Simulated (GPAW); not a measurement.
The system is CdSe (Cadmoselite).

```xyz
4
Lattice="4.3000 0.0000 0.0000 -2.1500 3.7239 0.0000 0.0000 0.0000 7.0200" Properties=species:S:1:pos:R:3 pbc="T T T"
Cd    2.1500    1.2413    3.5100
Cd    0.0000    2.4826    0.0000
Se    2.1500    1.2413    6.2127
Se    0.0000    2.4826    2.7027
```

| Property | Result |
| --- | --- |
| Program | GPAW 26.7.0 |
| Task | relaxation of cell and atoms |
| Functional | r2SCAN |
| Dispersion | D3(BJ) |
| Potentials or basis | GPAW PAW data sets (gpaw-data 1.2.1) |
| Cutoff | 600 eV |
| Basis | pw |
| k mesh | 5 × 5 × 3 |
| Occupations | fermi-dirac, width 0.05 eV |
| Spin | no spin polarisation |

At the start: pressure 0.6 GPa; volume 28.10 Å³/atom.

Question: Where does the relaxation end?

Answer: Over 6 steps the energy falls by 5.3 meV/atom and the volume is 28.39 Å³/atom (+1.0 %); space group P6_3mc (No. 186, to 0.05 Å).

The path:
```tsv
step	energy change (eV)	largest force (eV/Å)	pressure (GPa)	volume (Å³)
1	0.0000	0.2838	0.59	112.41
2	-0.0059	0.2450	0.50	112.53
3	-0.0208	0.0178	0.07	113.27
4	-0.0210	0.0088	0.08	113.23
5	-0.0210	0.0102	0.08	113.25
6	-0.0213	0.0171	-0.07	113.55
```

Final structure:
```
Cd Se
1.0
     4.32153    0.00000    0.00000
    -2.16077    3.74256    0.00000
     0.00000    0.00000    7.02067
Cd Se
2 2
Direct
  0.66667 0.33333 0.50391
  0.33333 0.66667 0.00392
  0.66667 0.33333 0.88098
  0.33333 0.66667 0.38097
```

Caveat: the real-space grid changes only in steps as the cell moves; the PAW data sets were made with another functional, which shifts forces and pressure a little.

Time and hardware: the r2SCAN+D3(BJ) cell relaxation behind this (4 atoms in its input) took 9 min of wall time on one thread of Arm Neoverse V1. The host was shared with other jobs.
